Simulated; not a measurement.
## LaAs: atomic charges with LDA+D4

LaAs:

```
La As
1.0
     0.00000    3.07550    3.07550
     3.07550    0.00000    3.07550
     3.07550    3.07550    0.00000
La As
1 1
Direct
  0.50000 0.50000 0.50000
  0.00000 0.00000 0.00000
```

```yaml
Program: an electronic-structure code
Task: atomic charges
Functional: LDA
Dispersion: D4
Potentials_or_basis: JTH PAW LDA
Cutoff: 1350 eV
Density_cutoff: 6750 eV
k_mesh: 8 × 8 × 8
Occupations: methfessel-paxton, width 0.1 eV
Spin: no spin polarisation
```

| Property | Result |
| --- | --- |
| Pressure | -4.8 GPa |
| Band gap on the k mesh | none (metal or under the smearing width) |
| Bader charges | La +1.51; As -1.51 e |

Levels at points of the mesh, in eV from the Fermi level:
```csv
k point,band 10,band 11,band 12,band 13,band 14,band 15,band 16,band 17
"(0.00, 0.00, 0.00)",-9.87,0.17,0.17,0.17,1.67,1.67,1.67,2.38
"(0.00, 0.00, -0.50)",-8.55,-3.13,-1.65,-1.65,2.27,2.52,2.52,2.77
"(0.00, -0.50, -0.50)",-9.51,-1.04,-0.12,-0.12,-0.12,2.62,2.66,2.72
```

Run time: 20 s on 1 thread of Arm Neoverse V1, with other jobs on the host, peak memory 0.49 GiB.

Caveat: pairwise dispersion overbinds metals, which lowers pressure and volume; the dispersion damping was fitted for another functional or another form of the correction. The run has no spin-orbit coupling, so splittings on La are missing.
